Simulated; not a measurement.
Ti3Nb under changes of volume

One of the cells (17.511 Å³/atom); the others are scaled copies at fixed shape and fractional positions:

```
Nb Ti
1.0
     9.04699    0.00000    0.00000
     0.00000    1.60600    2.41040
     0.00000   -1.60600    2.41040
Nb Ti
1 3
Direct
  0.50000 0.23464 0.23464
  0.75155 0.79134 0.79134
  0.24845 0.79134 0.79134
  0.00000 0.18267 0.18267
```

The cell comes from a database or a generator and needn't be the stable form of this composition.

| Property | Result |
| --- | --- |
| Program | unnamed code |
| Functional | PBEsol |
| Potentials or basis | all-electron LAPW, scalar-relativistic |
| Cutoff | 232 eV (chosen from the basis error) |
| Basis error allowed | 0.001 eV/atom |
| k mesh | 3 × 10 × 10 |
| Occupations | fermi-dirac, width 0.05 eV |
| Spin | no spin polarisation |

| volume (Å³/atom) | energy over the lowest point (meV/atom) | pressure (GPa) | largest force (eV/Å) |
| --- | --- | --- | --- |
| 16.460 | 3.77 | 3.2 | 0.158 |
| 16.810 | 0.00 | 0.3 | 0.126 |
| 17.161 | 2.28 | -2.3 | 0.098 |
| 17.511 | ? | ? | ? |
| 17.861 | 22.93 | -6.9 | 0.081 |
| 18.211 | 40.38 | -8.9 | 0.107 |
| 18.562 | 62.01 | -10.7 | 0.132 |

Problem. What does the run at 17.511 Å³/atom give?

Solution. Energy over the lowest point 10.08 meV/atom; pressure -4.7 GPa; largest force 0.073 eV/Å.

Worked out: A Birch-Murnaghan fit of order 3 (a polynomial in V^(-2/3)) to the other rows has its minimum at 16.85 Å³/atom with B0 = V·E''(V) = 132 GPa and B' = 3.5 at fixed shape and positions, which overstates the stiffness. It gives 10.10 meV/atom at 17.511 Å³/atom, against the run's 10.08, and -dE/dV = -4.8 GPa, against -4.7.

Energies are extrapolated to zero smearing.

Run times: 7 timed runs behind this (PBEsol single point; inputs of 4 atoms) took 30 to 41 s of wall time each (median 34 s), on 2 threads of Intel Xeon Platinum 8488C (Sapphire Rapids). Launch command: `dft run input.yaml --threads 2 --pin off --max-ram 8192MiB --backend cpu --events-out ev --progress --plain --runs-dir out`. The hosts were shared with other jobs. The program was a development build.
